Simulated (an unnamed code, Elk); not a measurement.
# WS₂: strain and displacement

```
CELL_PARAMETERS angstrom
1.57900 0.91164 6.16333
-1.57900 0.91164 6.16333
0.00000 -1.82327 6.16333
ATOMIC_POSITIONS crystal
W 0.00000 0.00000 0.00000
S 0.75030 0.75030 0.75030
S 0.58100 0.58100 0.58100
```

Atom numbers follow the list: W1, S2, S3.

The cell is COD entry 9012192, as deposited and not checked against the literature; nothing was relaxed.

No spin–orbit coupling, which matters for the heavy atoms here.

Method: Elk 11.2.3 with local patches, DFT, PBE, all-electron APW+lo, Dirac cores, scalar-relativistic bands.

The runs use a Γ-centred 11×11×11 k mesh, Fermi–Dirac smearing of 0.0272 eV, R·Kmax = 8 on the mean sphere radius, lmax = 10, no spin polarisation; local orbitals for empty d or f shells were added to the species files; the unnamed code's LAPW agrees with Elk's plain run of this crystal within 0.15 eV in the gap (where the two part, Elk's levels and gaps are left out).

x, y and z are the Cartesian axes of the cell as listed; fractional coordinates follow a strain, and an engineering shear is twice the off-diagonal strain component.

With equal xy, yz and zx engineering shear strains of -3 %: gap on the k mesh 1.02 → 1.00 eV.

Wall-clock times with 3 atoms in the input: unnamed code, 5.3 min, on one thread of Intel Xeon 6975P-C (Granite Rapids) or Intel Xeon Platinum 8488C (Sapphire Rapids), where recorded. Each time covers all that its run computed. Some hosts were shared, and the unnamed code was a development build.
